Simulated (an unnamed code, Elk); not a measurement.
## BaS: computed DOS

```
CELL_PARAMETERS angstrom
0.00000 3.19375 3.19375
3.19375 0.00000 3.19375
3.19375 3.19375 0.00000
ATOMIC_POSITIONS crystal
Ba 0.00000 0.00000 0.00000
S 0.50000 0.50000 0.50000
```

The cell is COD entry 9008600, as deposited and not checked against the literature; nothing was relaxed.

No spin–orbit coupling, which matters for the heavy atoms here.

Theory: DFT, PBE, all-electron APW+lo, Dirac cores, scalar-relativistic bands in Elk 11.2.3 with local patches.

Numerical set-up: a Γ-centred 7×7×7 k mesh, Fermi–Dirac smearing of 0.0136 eV, R·Kmax = 8 on the mean sphere radius, lmax = 10, no spin polarisation; local orbitals for empty d or f shells were added to the species files; the unnamed code's LAPW agrees with Elk's plain run of this crystal within 0.15 eV in the gap (where the two part, Elk's levels and gaps are left out).

States per eV and cell, averaged over 0.4 eV, from -9.9 to 5.7 eV, with energies (bin centres) from the valence-band top; empty bins are left out. The partial columns, the largest 5 alone, are parts inside the muffin-tin spheres by angular momentum, or the part between the spheres (interstitial), summed over atoms of an element.

```csv
E (eV),total,interstitial,S p,Ba d,S s,Ba p
-9.8,1.71,0.29,0.00,0.01,1.01,0.40
-9.4,2.71,0.42,0.00,0.01,1.55,0.72
-9.0,0.61,0.09,0.00,0.00,0.34,0.17
-2.1,0.01,0.00,0.00,0.00,0.00,0.00
-1.7,0.77,0.39,0.33,0.02,0.00,0.01
-1.3,2.48,1.19,1.11,0.08,0.00,0.04
-0.9,4.07,1.74,2.00,0.18,0.00,0.09
-0.5,5.86,2.37,3.02,0.21,0.00,0.21
-0.2,2.36,0.93,1.26,0.06,0.00,0.09
0.2,0.02,0.01,0.01,0.00,0.00,0.00
2.2,0.01,0.01,0.00,0.00,0.00,0.00
2.5,0.18,0.12,0.00,0.05,0.00,0.00
2.9,0.47,0.31,0.02,0.12,0.00,0.00
3.3,0.77,0.50,0.03,0.20,0.00,0.00
3.7,1.35,0.85,0.06,0.35,0.00,0.01
4.1,1.48,0.92,0.08,0.38,0.01,0.01
4.5,1.19,0.73,0.06,0.30,0.02,0.01
4.9,1.29,0.76,0.06,0.34,0.03,0.01
5.2,2.65,1.47,0.18,0.75,0.06,0.03
5.6,2.90,1.54,0.22,0.87,0.06,0.03
```

Question: Which of the resolved shells contributes most in the top eV of the valence band?

Answer: S p, with 52 % of all states there; Ba d follows with 4 %.

Wall time with 2 atoms in the input: unnamed code, 15 s on one thread of Arm Neoverse V1. The hosts were shared, so the times are rough. The unnamed code was a development build.
